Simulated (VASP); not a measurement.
# HgSe (F-43m) in VASP: further runs, part 2 of 3

VASP 6.6.1.

## 3. Relaxation of cell and atoms, BLYP+D4

Contents of INCAR:

```
SYSTEM = HgSe
PREC = Accurate ; ENCUT = 600
EDIFF = 1E-6 ; ISMEAR = -1
SIGMA = 0.05 ; LREAL = .FALSE.
LASPH = .TRUE. ; NELM = 100
ALGO = Normal ; ISIF = 3
LWAVE = .FALSE. ; LCHARG = .FALSE.
GGA = B5 ; ALDAX = 1.0
AGGAX = 1.0 ; AGGAC = 1.0
ALDAC = 0.0 ; IVDW = 13
VDW_S6 = 1.0 ; VDW_S8 = 2.34076671
VDW_A1 = 0.44488865 ; VDW_A2 = 4.0933009
IBRION = 2 ; NSW = 40
EDIFFG = -0.01
```

Contents of KPOINTS:

```
regular mesh
0
G
  8 8 8
  0 0 0
```

Contents of POSCAR:

```
HgSe
1.0
    0.0000000000      3.0390000000      3.0390000000
    3.0390000000      0.0000000000      3.0390000000
    3.0390000000      3.0390000000      0.0000000000
Hg Se
1 1
Direct
    0.0000000000      0.0000000000      0.0000000000
    0.7500000000      0.7500000000      0.7500000000
```

Potentials or basis: VASP PAW PBE potentials, release 64 (Hg, Se).

The run is started by

```bash
cat potpaw_PBE.64/Hg/POTCAR potpaw_PBE.64/Se/POTCAR > POTCAR
mpirun -np 1 vasp_std > vasp.out
```

OUTCAR:

```text
SYSTEM = HgSe
   PREC = Accurate
   ENCUT = 600
   EDIFF = 1E-6
   ISMEAR = -1
   LREAL = .FALSE.
   LASPH = .TRUE.
   NELM = 100
   ISIF = 3
   GGA = B5
   IVDW = 13
   IBRION = 2
   NSW = 40
   EDIFFG = -0.01

 ion  position               nearest neighbor table
   1  0.000  0.000  0.000-   2 2.63   2 2.63   2 2.63   2 2.63
   2  0.750  0.750  0.750-   1 2.63   1 2.63   1 2.63   1 2.63

  LATTYP: Found a face centered cubic cell.
 ALAT       =     6.0780000000

  Lattice vectors:

 A1 = (   0.0000000000,   3.0390000000,   3.0390000000)
 A2 = (   3.0390000000,   0.0000000000,   3.0390000000)
 A3 = (   3.0390000000,   3.0390000000,   0.0000000000)

Analysis of symmetry for initial positions (statically):
=====================================================================
 Subroutine PRICEL returns:
 Original cell was already a primitive cell.

 Routine SETGRP: Setting up the symmetry group for a
 face centered cubic supercell.

 Subroutine GETGRP returns: Found 24 space group operations
 (whereof 24 operations were pure point group operations)
 out of a pool of 48 trial point group operations.

The static configuration has the point symmetry T_d .

Analysis of symmetry for dynamics (positions and initial velocities):
=====================================================================
 Subroutine PRICEL returns:
 Original cell was already a primitive cell.

 Routine SETGRP: Setting up the symmetry group for a
 face centered cubic supercell.

 Subroutine GETGRP returns: Found 24 space group operations
 (whereof 24 operations were pure point group operations)
 out of a pool of 48 trial point group operations.

The dynamic configuration has the point symmetry T_d .

 Subroutine INISYM returns: Found 24 space group operations
 (whereof 24 operations are pure point group operations),
 and found     1 'primitive' translations

----------------------------------------------------------------------------------------

                                     Primitive cell

  volume of cell :      56.1335

[... 105 lines left out ...]
   IALGO  =     38    algorithm
   IMIX   =      4    mixing-type and parameters
     AMIX     =   0.40;   BMIX     =  1.00
     AMIX_MAG =   1.60;   BMIX_MAG =  1.00
  volume/ion in A,a.u.               =      28.07       189.40
  Fermi-wavevector in a.u.,A,eV,Ry     =   1.120534  2.117502 17.083421  1.255596
  Thomas-Fermi vector in A             =   2.257181
   LORBIT       =      0    0 simple, 1 ext, 2 COOP (PROOUT), +10 PAW based schemes
   GGA     = B5    functional components
   LHFCALC =     F    Hartree Fock is set to
   AEXX    =    0.0000 exact exchange contribution
   IVDW    =    13    specifies the selected vdW correction
   LEPSILON=     F    determine dielectric tensor
   LRPA    =     F    only Hartree local field effects (RPA)
 conjugate gradient relaxation of ions
 non-spin polarized calculation
  energy-cutoff  :      600.00
  volume of cell :       56.13
 maximum number of plane-waves:      1895
 NGX is ok and might be reduce to    36
   NGX = 17   NGY = 17   NGZ = 17

--------------------------------------- Ionic step        1  -------------------------------------------

 number of electron      17.9999998 magnetization

 Free energy of the ion-electron system (eV)
  ---------------------------------------------------
  ext. energy  EPLUGINS =         0.00000000
  ---------------------------------------------------
  free energy    TOTEN  =        -2.94507867 eV

  energy without entropy =       -2.94447479  energy(sigma->0) =       -2.94477673

------------------------ aborting loop because EDIFF is reached ----------------------------------------

  DFT-D4 for vdW energy calculation

  Edisp (eV):   -1.30973
[... 71 lines left out ...]
--------------------------------------- Ionic step        3  -------------------------------------------

 number of electron      18.0000002 magnetization

 Free energy of the ion-electron system (eV)
  ---------------------------------------------------
  ext. energy  EPLUGINS =         0.00000000
  ---------------------------------------------------
  free energy    TOTEN  =        -3.13378067 eV

  energy without entropy =       -3.13310528  energy(sigma->0) =       -3.13344298

 E-fermi :   1.4582     XC(G=0):  -8.2047

 val. band max:        1.3928470916   @ k =   0.0000   0.0000   0.0000
 cond. band min:       1.9239671261   @ k =   0.1250   0.0000   0.0000
 fundamental gap:      0.5311200346
 Fermi energy:         1.4581591408

 k-point     1 :       0.0000    0.0000    0.0000
  band No.  band energies     occupation
      1     -11.5482      2.00000
      2      -5.3329      2.00000
      3      -5.3329      2.00000
      4      -5.3329      2.00000
      5      -4.7280      2.00000
      6      -4.7280      2.00000
      7       0.2923      2.00000
      8       1.3928      1.57377
      9       1.3928      1.57377
     10       1.3928      1.57377
     11       6.9935      0.00000
     12       6.9935      0.00000
     13       6.9935      0.00000
[... 354 lines left out ...]
  band No.  band energies     occupation
      1     -11.1003      2.00000
      2      -5.1418      2.00000
      3      -5.0996      2.00000
      4      -4.7631      2.00000
      5      -4.7096      2.00000
      6      -4.3997      2.00000
      7      -3.4032      2.00000
      8      -0.6414      2.00000
      9       0.1211      2.00000
     10       3.8582      0.00000
     11       6.8429      0.00000
     12       7.6335      0.00000
     13       9.0331      0.00000

 [... further k-points ...]

------------------------ aborting loop because EDIFF is reached ----------------------------------------

  DFT-D4 for vdW energy calculation

  Edisp (eV):   -1.18707
[... 25 lines left out ...]
  FREE ENERGIE OF THE ION-ELECTRON SYSTEM (eV)
  ---------------------------------------------------
  free  energy   TOTEN  =        -4.3208494200 eV

  energy  without entropy=       -4.3201740260  energy(sigma->0) =       -4.32051172

 reached required accuracy - stopping structural energy minimisation
```

OSZICAR:

```text
N       E                     dE             d eps       ncg     rms          rms(c)
DAV:   1     0.123827361928E+03    0.12383E+03   -0.94117E+03   754   0.139E+03
DAV:   2     0.206333068506E+01   -0.12176E+03   -0.11551E+03   849   0.294E+02
DAV:   3    -0.332997931289E+01   -0.53933E+01   -0.53690E+01   894   0.628E+01
[... 25 lines left out ...]
DAV:   3    -0.313498969388E+01    0.14612E-01   -0.52768E-02   774   0.228E+00    0.830E-01
DAV:   4    -0.313391688632E+01    0.10728E-02   -0.34240E-03   794   0.677E-01    0.906E-02
DAV:   5    -0.313377695810E+01    0.13993E-03   -0.87275E-04   774   0.444E-01    0.954E-02
DAV:   6    -0.313378055398E+01   -0.35959E-05   -0.11180E-04   824   0.133E-01    0.160E-02
DAV:   7    -0.313378067488E+01   -0.12090E-06   -0.12566E-06   602   0.161E-02
   3 F= -.43208494E+01 E0= -.43205117E+01  d E =-.660395E-01
```

Run time: 91 s. Hardware: 1 thread of Intel Xeon Platinum 8488C (Sapphire Rapids), shared host; peak memory 0.22 GiB.

What came out:

```yaml
Free_energy: -4.3208 eV
Relaxed_volume: 30.53 Å³/atom
Relaxed_cell: a = 4.420 Å, b = 4.420 Å, c = 4.420 Å, α = 60.00°, β = 60.00°, γ = 60.00°
Space_group_after_relaxing_to_0.05_Å: F-43m (No. 216)
Energy_gained_by_relaxing: 33.0 meV/atom
Ionic_steps: 3
Pressure_after_relaxing: 0.0 GPa
Band_gap_on_the_k_mesh: none (metal or under the smearing width)
Dispersion_energy_per_atom: -0.594 eV
```

The path:
| step | energy change (eV) | largest force (eV/Å) | pressure (GPa) | volume (Å³) |
| --- | --- | --- | --- | --- |
| 1 | 0.0000 | 0.0000 | 4.66 | 56.13 |
| 2 | -0.0578 | 0.0000 | -1.30 | 63.03 |
| 3 | -0.0660 | 0.0000 | 0.00 | 61.06 |

Final structure:
```
Hg Se
1.0
     0.00000    3.12535    3.12535
     3.12535    0.00000    3.12535
     3.12535    3.12535    0.00000
Hg Se
1 1
Cartesian
  0.0000 0.0000 0.0000
  4.6880 4.6880 4.6880
```

Caveat: the PAW data sets were made with another functional, which shifts forces and pressure a little; pairwise dispersion overbinds metals, which lowers pressure and volume.

## 4. Single point, PBE

Contents of INCAR:

```
SYSTEM = HgSe
  ALGO = Normal
  EDIFF = 1E-7
  ENCUT = 350
  GGA = PE
  ISIF = 2
  ISMEAR = 0
  LASPH = .TRUE.
  LCHARG = .FALSE.
  LREAL = .FALSE.
  LWAVE = .FALSE.
  NELM = 60
  PREC = Accurate
  SIGMA = 0.02
```

Contents of KPOINTS:

```
k-points
0
G
  3 3 3
  0 0 0
```

POSCAR is that of step 3.

Potentials or basis: VASP PAW PBE potentials, release 64 (Hg_sv_GW, Se_GW).

The run is started by

```bash
cat potpaw_PBE.64/Hg_sv_GW/POTCAR potpaw_PBE.64/Se_GW/POTCAR > POTCAR
mpirun -np 1 vasp_std > vasp.out
```

It took 11 s on 1 thread of Intel Xeon Platinum 8488C (Sapphire Rapids), shared host; peak memory 0.15 GiB.

It converged, with:

```
Free energy            : -3.7434 eV
Pressure               : 5.4 GPa
Band gap on the k mesh : none (metal or under the smearing width)
```

Levels at points of the mesh, in eV from the Fermi level:
```csv
k point,band 11,band 12,band 13,band 14,band 15,band 16
"(0.00, 0.00, 0.00)",-0.99,-0.01,-0.01,-0.01,5.45,5.45
```

Caveat: the k mesh is coarse (spacing up to 0.60 Å⁻¹), so the values aren't converged.

## 5. Single point, PBE

Contents of INCAR:

```
ALGO = Fast
EDIFF = 1E-7
ENCUT = 520
GGA = PE
ISIF = 2
ISMEAR = 0
LASPH = True
LCHARG = False
LREAL = False
LWAVE = False
NELM = 60
PREC = Accurate
SIGMA = 0.011
```

Contents of KPOINTS:

```
k-points
0
Gamma
  8 8 8
```

POSCAR is that of step 4.

Potentials or basis: VASP PAW PBE potentials, release 64 (Hg, Se).

The run is started by

```bash
cat potpaw_PBE.64/Hg/POTCAR potpaw_PBE.64/Se/POTCAR > POTCAR
mpirun -np 1 vasp_std > vasp.out
```

OUTCAR:

```text
EDIFF = 1E-7
   ENCUT = 520
   GGA = PE
   ISIF = 2
   ISMEAR = 0
   LASPH = True
   LREAL = False
   NELM = 60
   PREC = Accurate

 ion  position               nearest neighbor table
   1  0.000  0.000  0.000-   2 2.63   2 2.63   2 2.63   2 2.63
   2  0.750  0.750  0.750-   1 2.63   1 2.63   1 2.63   1 2.63

  LATTYP: Found a face centered cubic cell.
 ALAT       =     6.0780000000

  Lattice vectors:

 A1 = (   0.0000000000,   3.0390000000,   3.0390000000)
 A2 = (   3.0390000000,   0.0000000000,   3.0390000000)
 A3 = (   3.0390000000,   3.0390000000,   0.0000000000)

Analysis of symmetry for initial positions (statically):
=====================================================================
 Subroutine PRICEL returns:
 Original cell was already a primitive cell.

 Routine SETGRP: Setting up the symmetry group for a
 face centered cubic supercell.

 Subroutine GETGRP returns: Found 24 space group operations
 (whereof 24 operations were pure point group operations)
 out of a pool of 48 trial point group operations.

The static configuration has the point symmetry T_d .

Analysis of symmetry for dynamics (positions and initial velocities):
=====================================================================
 Subroutine PRICEL returns:
 Original cell was already a primitive cell.

 Routine SETGRP: Setting up the symmetry group for a
 face centered cubic supercell.

 Subroutine GETGRP returns: Found 24 space group operations
 (whereof 24 operations were pure point group operations)
 out of a pool of 48 trial point group operations.

The dynamic configuration has the point symmetry T_d .

 Subroutine INISYM returns: Found 24 space group operations
 (whereof 24 operations are pure point group operations),
 and found     1 'primitive' translations

----------------------------------------------------------------------------------------

                                     Primitive cell

  volume of cell :      56.1335

  direct lattice vectors                    reciprocal lattice vectors
     0.000000000  3.039000000  3.039000000    -0.164527805  0.164527805  0.164527805
     3.039000000  0.000000000  3.039000000     0.164527805 -0.164527805  0.164527805
     3.039000000  3.039000000  0.000000000     0.164527805  0.164527805 -0.164527805

  length of vectors
     4.297795016  4.297795016  4.297795016     0.284970518  0.284970518  0.284970518

  position of ions in fractional coordinates (direct lattice)
     0.000000000  0.000000000  0.000000000
     0.750000000  0.750000000  0.750000000

  ion indices of the primitive-cell ions
   primitive index   ion index
                 1           1
                 2           2

----------------------------------------------------------------------------------------

 KPOINTS: k-points

Automatic generation of k-mesh.
 Grid dimensions read from file:
 generate k-points for:    8    8    8

 Generating k-lattice:

  Cartesian coordinates                     Fractional coordinates (reciprocal lattice)
    -0.020565976  0.020565976  0.020565976     0.125000000  0.000000000  0.000000000
     0.020565976 -0.020565976  0.020565976     0.000000000  0.125000000  0.000000000
     0.020565976  0.020565976 -0.020565976     0.000000000  0.000000000  0.125000000

  Length of vectors
     0.035621315  0.035621315  0.035621315

  Shift w.r.t. Gamma in fractional coordinates (k-lattice)
     0.000000000  0.000000000  0.000000000

 Subroutine IBZKPT returns following result:
 ===========================================

 Found     29 irreducible k-points:

 Following reciprocal coordinates:
            Coordinates               Weight
  0.000000  0.000000  0.000000      1.000000
  0.125000  0.000000  0.000000      8.000000
  0.250000  0.000000  0.000000      8.000000
  0.375000  0.000000  0.000000      8.000000
  0.500000  0.000000  0.000000      4.000000
  0.125000  0.125000  0.000000      6.000000
[... 16 lines left out ...]
  0.500000  0.250000  0.125000     48.000000
 -0.375000  0.250000  0.125000     24.000000
 [... further k-points ...]
   k-points           NKPTS =     29   k-points in BZ     NKDIM =     29   number of bands    NBANDS=     13
   number of dos      NEDOS =    301   number of ions     NIONS =      2
   total plane-waves  NPLWV =  32768
   dimension x,y,z NGX =    32 NGY =   32 NGZ =   32
   dimension x,y,z NGXF=    64 NGYF=   64 NGZF=   64
   ions per type =               1   1
   NGX,Y,Z   is equivalent  to a cutoff of  12.38, 12.38, 12.38 a.u.
   NGXF,Y,Z  is equivalent  to a cutoff of  24.76, 24.76, 24.76 a.u.
 SYSTEM =  unknown system
   PREC   = accura    normal or accurate (medium, high low for compatibility)
   ISTART =      0    job   : 0-new  1-cont  2-samecut
   ICHARG =      2    charge: 1-file 2-atom 10-const
   ISPIN  =      1    spin polarized calculation?
   LNONCOLLINEAR =      F non collinear calculations
   LSORBIT =      F    spin-orbit coupling
   LASPH  =      T    aspherical Exc in radial PAW
   ENCUT  =  520.0 eV  38.22 Ry    6.18 a.u.   7.99  7.99  7.99*2*pi/ulx,y,z
   NELM   =     60;   NELMIN=  2; NELMDL= -5     # of ELM steps
   EDIFF  = 0.1E-06   stopping-criterion for ELM
   LREAL  =      F    real-space projection
   EDIFFG = 0.1E-05   stopping-criterion for IOM
   NSW    =      0    number of steps for IOM
   IBRION =     -1    ionic relax: 0-MD 1-quasi-New 2-CG
   NFREE  =      0    steps in history (QN), initial steepest desc. (CG)
   ISIF   =      2    stress and relaxation
   ISYM   =      2    0-nonsym 1-usesym 2-fastsym
   POTIM  = 0.5000    time-step for ionic-motion
   TEBEG  =    0.0;   TEEND  =   0.0 temperature during run
   PSTRESS=    0.0 pullay stress
   NELECT =      18.0000    total number of electrons
   NUPDOWN=      -1.0000    fix difference up-down
   EMIN   =  10.00;   EMAX   =-10.00  energy-range for DOS
   EFERMI =   0.00;   METHOD = LEGACY
   ISMEAR =     0;   SIGMA  =   0.01  broadening in eV -4-tet -1-fermi 0-gaus
   EFERMI_NEDOS =   21; number of points for ismear=-14 and -15
   IALGO  =     68    algorithm
   IMIX   =      4    mixing-type and parameters
     AMIX     =   0.40;   BMIX     =  1.00
     AMIX_MAG =   1.60;   BMIX_MAG =  1.00
  volume/ion in A,a.u.               =      28.07       189.40
  Fermi-wavevector in a.u.,A,eV,Ry     =   1.120534  2.117502 17.083421  1.255596
  Thomas-Fermi vector in A             =   2.257181
   LORBIT       =      0    0 simple, 1 ext, 2 COOP (PROOUT), +10 PAW based schemes
   GGA     = PE    functional components
   LHFCALC =     F    Hartree Fock is set to
   AEXX    =    0.0000 exact exchange contribution
   IVDW    =     0    specifies the selected vdW correction
   LEPSILON=     F    determine dielectric tensor
   LRPA    =     F    only Hartree local field effects (RPA)
 non-spin polarized calculation
 RMM-DIIS sequential band-by-band and
 Gauss-broadening in eV      SIGMA  =   0.01
  energy-cutoff  :      520.00
  volume of cell :       56.13
 maximum number of plane-waves:      1540
   NGX = 15   NGY = 15   NGZ = 15

 number of electron      18.0000004 magnetization

 Free energy of the ion-electron system (eV)
  ---------------------------------------------------
  ext. energy  EPLUGINS =         0.00000000
  ---------------------------------------------------
  free energy    TOTEN  =        -4.00845761 eV

  energy without entropy =       -4.00842447  energy(sigma->0) =       -4.00844104

 E-fermi :   1.7735     XC(G=0):  -9.0577

 val. band max:        1.7701349512   @ k =   0.0000   0.0000   0.0000
 cond. band min:       2.3905734494   @ k =   0.1250   0.0000   0.0000
 fundamental gap:      0.6204384982
 Fermi energy:         1.7734851894

 k-point     1 :       0.0000    0.0000    0.0000
  band No.  band energies     occupation
      1     -11.7117      2.00000
      2      -5.4161      2.00000
      3      -5.4161      2.00000
      4      -5.4161      2.00000
      5      -4.6683      2.00000
      6      -4.6683      2.00000
      7       0.8348      2.00000
      8       1.7701      1.33333
      9       1.7701      1.33333
     10       1.7701      1.33333
     11       7.2575      0.00000
     12       7.2575      0.00000
     13       7.2575      0.00000
[... 353 lines left out ...]
 k-point    24 :      -0.3750    0.2500    0.1250
  band No.  band energies     occupation
      1     -11.1523      2.00000
      2      -5.1932      2.00000
      3      -5.1355      2.00000
      4      -4.7214      2.00000
      5      -4.6489      2.00000
      6      -4.2756      2.00000
      7      -3.5113      2.00000
      8      -0.6032      2.00000
      9       0.2604      2.00000
     10       4.4366      0.00000
     11       7.0645      0.00000
     12       8.0960      0.00000
     13       9.5586      0.00000

 [... further k-points ...]
[... 5 lines left out ...]
  --------------------------------------------------------------------------------------
  -------------------------------------------------------------------------------------
  Total        1.7584458      1.7584458      1.7584458     -0.0000000      0.0000000     -0.0000000
  in kB       50.1900317     50.1900317     50.1900317     -0.0000000      0.0000000     -0.0000000
  external PRESSURE =      50.1900317 kB  Pullay stress =       0.0000000 kB

 VOLUME and BASIS-vectors are now :
 -----------------------------------------------------------------------------
  energy-cutoff  :      520.00
  volume of cell :       56.13
      direct lattice vectors                 reciprocal lattice vectors
     0.000000000  3.039000000  3.039000000    -0.164527805  0.164527805  0.164527805
     3.039000000  0.000000000  3.039000000     0.164527805 -0.164527805  0.164527805
     3.039000000  3.039000000  0.000000000     0.164527805  0.164527805 -0.164527805

 POSITION                                       TOTAL-FORCE (eV/Angst)
 -----------------------------------------------------------------------------------
      0.00000      0.00000      0.00000         0.000000     -0.000000     -0.000000
      4.55850      4.55850      4.55850        -0.000000      0.000000      0.000000
 -----------------------------------------------------------------------------------
    total drift:                                0.000000      0.000000      0.000000

  FREE ENERGIE OF THE ION-ELECTRON SYSTEM (eV)
  ---------------------------------------------------
  free  energy   TOTEN  =        -4.0084576134 eV

  energy  without entropy=       -4.0084244711  energy(sigma->0) =       -4.00844104
```

Wall time 22 s (1 thread of Intel Xeon Platinum 8259CL at 2.50GHz (Skylake/Cascade Lake), shared host); peak memory 0.18 GiB.

Results:

* Free energy: -4.0085 eV
* Pressure: 5.0 GPa
* Band gap on the k mesh: none (metal or under the smearing width)

The run has no spin-orbit coupling, so splittings on Hg are missing.

(Part 2 of 3 ends here.)
